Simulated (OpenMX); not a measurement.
Something may be wrong with this OpenMX 3.8.5 calculation of TlI.

File TlI.dat:

```
System.CurrrentDirectory             ./
System.Name                          TlI
DATA.PATH                            ./DFT_DATA13
level.of.stdout                      1
level.of.fileout                     0
Species.Number                       2
<Definition.of.Atomic.Species
  Tl  Tl8.0-s1         Tl_CA13
  I   I7.0-s1          I_CA13
Definition.of.Atomic.Species>

Atoms.Number                         2
Atoms.SpeciesAndCoordinates.Unit     FRAC
<Atoms.SpeciesAndCoordinates
    1  Tl   -0.0017870000    0.0114230000    0.0022750000   9.750  9.250    90.00    0.00   90.00    0.00  1  off
    2  I     0.5092010000    0.4958910000    0.4948360000   3.500  3.500     0.00    0.00    0.00    0.00  0  off
Atoms.SpeciesAndCoordinates>

Atoms.UnitVectors.Unit               Ang
<Atoms.UnitVectors
     4.1980000000    0.0000000000    0.0000000000
     0.0000000000    4.1980000000    0.0000000000
     0.0000000000    0.0000000000    4.1980000000
Atoms.UnitVectors>

scf.XcType                           LSDA-CA
scf.SpinPolarization                 nc
scf.Constraint.NC.Spin               on
scf.Constraint.NC.Spin.v             1.0
scf.ElectronicTemperature            580.226
scf.energycutoff                     500.0
scf.maxIter                          100
scf.EigenvalueSolver                 band
scf.Kgrid                            5 5 5
scf.Mixing.Type                      rmm-diisk
scf.Init.Mixing.Weight               0.05
scf.Min.Mixing.Weight                0.001
scf.Max.Mixing.Weight                0.3
scf.Mixing.History                   25
scf.Mixing.StartPulay                8
scf.criterion                        1.0e-7
MD.Type                              BFGS
MD.maxIter                           16
MD.Opt.criterion                     3.0e-4
MD.Opt.DIIS.History                  5
MD.Opt.StartDIIS                     7
MD.Opt.EveryDIIS                     200
```

Potentials or basis: OpenMX 2013 LDA set, Tl8.0-s1, I7.0-s1, grid cutoff 500 Ry.

Run with:

```sh
$ openmx TlI.dat -nt 1 > TlI.std
```

TlI.out:

```text
Required cutoff energy (Ryd) for 3D-grids = 500.0000
      Used cutoff energy (Ryd) for 3D-grids = 491.8054, 491.8054, 491.8054
  Num. of grids of a-, b-, and c-axes = 56, 56, 56

  Num.Grid1.    56
  Num.Grid2.    56
  Num.Grid3.    56

  Cell_Volume =    499.256594546324 (Bohr^3)
  GridVol     =      0.002842887861 (Bohr^3)
  Cell vectors (bohr) of the grid cell (gtv)
    gtv_a =  0.141661958930,  0.000000000000,  0.000000000000
    gtv_b =  0.000000000000,  0.141661958930,  0.000000000000
    gtv_c =  0.000000000000,  0.000000000000,  0.141661958930
    |gtv_a| =  0.141661958930
    |gtv_b| =  0.141661958930
    |gtv_c| =  0.141661958930

[... 571 lines left out ...]
       Occupation Number in LDA+U and Constraint DFT

[... 1 line left out ...]
           of occupation numbers on each site
***********************************************************

   1   Tl
    Sum of occupancy numbers =  2.000000000000

                         1                                       2
                         1.00000                                 1.00000

                          Re(U)     Im(U)     Re(D)     Im(D)     Re(U)     Im(U)     Re(D)     Im(D)

   1  Tl  0 s            -0.65334   0.00000  -0.43100  -0.62240   0.75706   0.00000  -0.37195  -0.53713

   2    I
    Sum of occupancy numbers =  2.000000000000

                         1                                       2
                         1.00000                                 1.00000

                          Re(U)     Im(U)     Re(D)     Im(D)     Re(U)     Im(U)     Re(D)     Im(D)

   2   I  0 s            -0.66399   0.00000  -0.63031   0.40227   0.74774   0.00000  -0.55972   0.35722

***********************************************************
       xyz-coordinates (Ang) and forces (Hartree/Bohr)
***********************************************************

<coordinates.forces
  2
    1    Tl     4.21353   0.01522  -0.00862  -0.000020195895  0.000046452383 -0.000056508205
    2     I     2.11453   2.11412   2.09041  -0.000013004506  0.000121815472 -0.000037109718
coordinates.forces>

***********************************************************
       Fractional coordinates of the final structure
***********************************************************

     1     Tl     0.00369905158400   0.00362545023736   0.99794650249899
     2      I     0.50369986415189   0.50360229835893   0.49795473379027
```

Problem. Diagnose the run.

Solution. The calculation finished and met its thresholds. The input holds a flaw that was put in on purpose: basis without the valence shells (<Definition.of.Atomic.Species = ["Tl  Tl8.0-s1         Tl_CA13", "I   I7.0-s1          I_CA13"]). The program doesn't stop on it, so the numbers can't be trusted though the run ends normally.

The LDA relaxation behind this (2 atoms in its input) needed 2.9 min (wall time) on one thread of Arm Neoverse V1. The host was shared, so the time is rough.
